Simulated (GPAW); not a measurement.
Crystal: SrC2.

```xyz
3
Lattice="-2.0572 2.0572 3.3830 2.0572 -2.0572 3.3830 2.0572 2.0572 -3.3830" Properties=species:S:1:pos:R:3 pbc="T T T"
Sr    0.0000    0.0000    0.0000
C     0.0000    0.0000    3.9784
C     0.0000    0.0000    2.7876
```

| Property | Result |
| --- | --- |
| Program | GPAW 26.7.0 |
| Task | relaxation of cell and atoms |
| Functional | PBEsol |
| Potentials or basis | PAW data sets generated in the run's folder for this functional |
| Cutoff | 800 eV |
| Basis | pw |
| k mesh | 6 × 6 × 6 |
| Occupations | fermi-dirac, width 0.05 eV |
| Spin | no spin polarisation |

At the start: pressure 5.2 GPa; volume 19.09 Å³/atom.

Task: Where does the relaxation end?

Result: Over 10 steps the energy falls by 76.8 meV/atom and the volume is 18.49 Å³/atom (-3.2 %); space group I4/mmm (No. 139, to 0.05 Å).

The path:
```tsv
step	energy change (eV)	largest force (eV/Å)	pressure (GPa)	volume (Å³)
1	0.0000	6.7166	5.18	57.27
2	0.3176	6.9003	-9.62	57.77
3	-0.1924	2.0200	-3.72	57.31
4	-0.2164	1.1625	-0.11	57.00
5	-0.2251	0.0384	-1.33	56.97
6	-0.2260	0.0220	-1.20	56.84
7	-0.2298	0.0004	0.10	55.41
8	-0.2299	0.0084	0.05	55.44
9	-0.2303	0.0296	-0.09	55.51
10	-0.2303	0.0158	-0.06	55.46
```

Final structure:
```
CELL_PARAMETERS angstrom
-2.02691 2.02691 3.37485
2.02691 -2.02691 3.37485
2.02691 2.02691 -3.37485
ATOMIC_POSITIONS crystal
Sr 0.00000 0.00000 0.00000
C 0.59342 0.59342 0.00000
C 0.40658 0.40658 0.00000
```

Caveat: the real-space grid changes only in steps as the cell moves.

Cost: the PBEsol cell relaxation behind this (3 atoms in its input) took 5.2 min (wall time) on one thread of Arm Neoverse V1. The host was shared, so the time is rough.
